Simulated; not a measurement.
All numbers below come from DFT PBE, scalar-relativistic, plane waves, PAW. Settings: cutoff 420 eV, Γ-centred meshes no coarser than 0.19 Å⁻¹ for metals and 0.3 Å⁻¹ for insulators (2π included), Gaussian smearing.

All energies are static (0 K, no zero-point motion). Larger cells and other orderings weren't all tried, so the list isn't exhaustive. The k mesh leaves about 4 meV/atom of noise in metals. Spin–orbit coupling is left out. No run is spin-polarised.

5 distinct structures were compared, and only named types are asked about.

(1) Which is lower for Cs2Pt, the rutile or the cuprite structure, and by how much?

(2) Which is lower for Cs2Pt, the cuprite or the Ni2In structure, and by how much?

(3) Which is lower for Cs2Pt, the MoSi2 (C11b) or the cuprite structure, and by how much?

Answers

(1) The rutile structure, by 151 meV/atom. It takes 55.2 Å³/atom against 66.5.

(2) The Ni2In structure, by 153 meV/atom. It takes 40.3 Å³/atom against 66.5.

(3) The MoSi2 (C11b) structure, by 84 meV/atom. It takes 41.7 Å³/atom against 66.5.

Time and hardware: 9 of the runs behind this (PBE cell relaxation) needed 19 s to 3.1 min of wall time each (median 73 s), on 1 to 4 threads of Arm Neoverse V2 or Intel Xeon Platinum 8488C (Sapphire Rapids), where recorded. Some hosts were shared, so the times are rough. The program was a development build.
